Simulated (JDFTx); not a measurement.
ScB2:

```xyz
3
Lattice="3.1500 0.0000 0.0000 -1.5750 2.7280 0.0000 0.0000 0.0000 3.5200" Properties=species:S:1:pos:R:3 pbc="T T T"
Sc    0.0000    0.0000    0.0000
B     1.5750    0.9093    1.7600
B     0.0000    1.8187    1.7600
```

- Program: JDFTx 1.7.0 (patched build)
- Task: single point
- Functional: PBE
- Potentials or basis: PseudoDojo-SR-PBE-0.5-standard
- Cutoff: 1061 eV
- Density cutoff: 8490 eV
- k mesh: 10 × 10 × 8
- Occupations: fermi-dirac, width 0.05 eV
- Spin: no spin polarisation

On this cell: pressure -0.9 GPa; largest force under 0.003 eV/Å; band gap on the k mesh none (metal or under the smearing width).

The same run follows on a disturbed copy (atoms moved at random, drawn with an rms of 0.05 Å):

```
Sc B
1.0
     3.15000    0.00000    0.00000
    -1.57500    2.72798    0.00000
     0.00000    0.00000    3.52000
Sc B
1 2
Direct
  0.00754 0.99281 0.99273
  0.64789 0.34442 0.50063
  0.34732 0.66109 0.48738
```

Problem. What does the disturbed cell give?

Solution. The energy (extrapolated to zero smearing) moves by +48.0 meV/atom; pressure 0.7 GPa; largest force 2.163 eV/Å; band gap on the k mesh none (metal or under the smearing width).

Forces in eV/Å, atoms in the order of the input:
```
Sc  -0.400  0.223  0.049
B    1.938 -0.897 -0.340
B   -1.538  0.673  0.292
```

Stress tensor (GPa, compression positive):
```
 1.12  0.16 -0.03
 0.16  0.06 -0.03
-0.03 -0.03  1.00
```

Caveats: the empty levels aren't tightly converged.

Run times: of two timed runs behind this (PBE single point; inputs of 3 atoms), the shorter needed 1.7 min of wall time and the longer 9.7 min, on one thread of Arm Neoverse V2. Launch command: `jdftx -c 1 -i ScB2.in -o ScB2.out`. The hosts were shared, so the times are rough.
